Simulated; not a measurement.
Runs of the program on TiPd. It takes space group Pm-3m (No. 221, cubic). The conventional cell has a = 3.180 Å, b = 3.180 Å, c = 3.180 Å, α = 90.00°, β = 90.00°, γ = 90.00°. Pd (site symmetry m-3m) is surrounded by 8 Ti at 2.75 Å. Ti (site symmetry m-3m) has 8 Pd at 2.75 Å as nearest neighbours.

```csv
task,level,spin,cell,k mesh,cutoff (eV),points for each segment of the path,gap on the mesh (eV),pressure (GPa),relaxed volume (Å³/atom)
band structure,PBEsol,"SOC, no magnetisation",as given,6 × 6 × 6,420,14,none,-7.3,-
band structure,LDA,"SOC, no magnetisation",as given,6 × 6 × 6,420,14,none,(c),-
band structure,r2SCAN,off,as given,8 × 8 × 8,500,14,none,-3.5,-
relaxation of cell and atoms,LDA,off,relaxed,8 × 8 × 8,420,-,-,0.0,14.93
band structure,BLYP,off,as given,8 × 8 × 8,420,14,none,(a),-
relaxation of cell and atoms,PBEsol,off,relaxed,8 × 8 × 8,420,-,-,0.0,15.38
band structure,revPBE,off,as given,8 × 8 × 8,420,14,none,(b),-
relaxation of cell and atoms,revPBE,off,relaxed,8 × 8 × 8,420,-,-,0.0,16.33
```

Alike in all rows: potentials or basis built-in PAW; smearing fermi-dirac 0.05 eV.

Task: Fill in the values left out.

Result: (a) 5.7; (b) 2.2; (c) -11.9.

Caveats: the PAW data sets come from PBE, with cores solved anew for the run's functional, which leaves a small shift of forces and pressure; the plane-wave basis is chosen anew once the cell has moved, so the energies of steps on either side of that aren't comparable (some runs).

A k mesh can miss the band edges, and rows without SOC leave out spin-orbit coupling on Pd.

A gap of «none» marks a metal or a gap under the smearing width.

Runs at the PBE level aren't shown here.

Run times: 8 timed runs behind this (inputs of 2 atoms) took 0.61 to 3.3 s of wall time each (median 1.4 s), on 2 threads of AMD EPYC 9R45 (Zen 5). Of these: revPBE band structure, 0.61 s; BLYP band structure, 0.63 s; revPBE cell relaxation, 1.3 s; LDA cell relaxation, 1.5 s; LDA band structure with spin-orbit coupling, 2.5 s; PBEsol band structure with spin-orbit coupling, 3.3 s. This isn't a like-for-like benchmark. The hosts were shared with other jobs. The program was a development build.
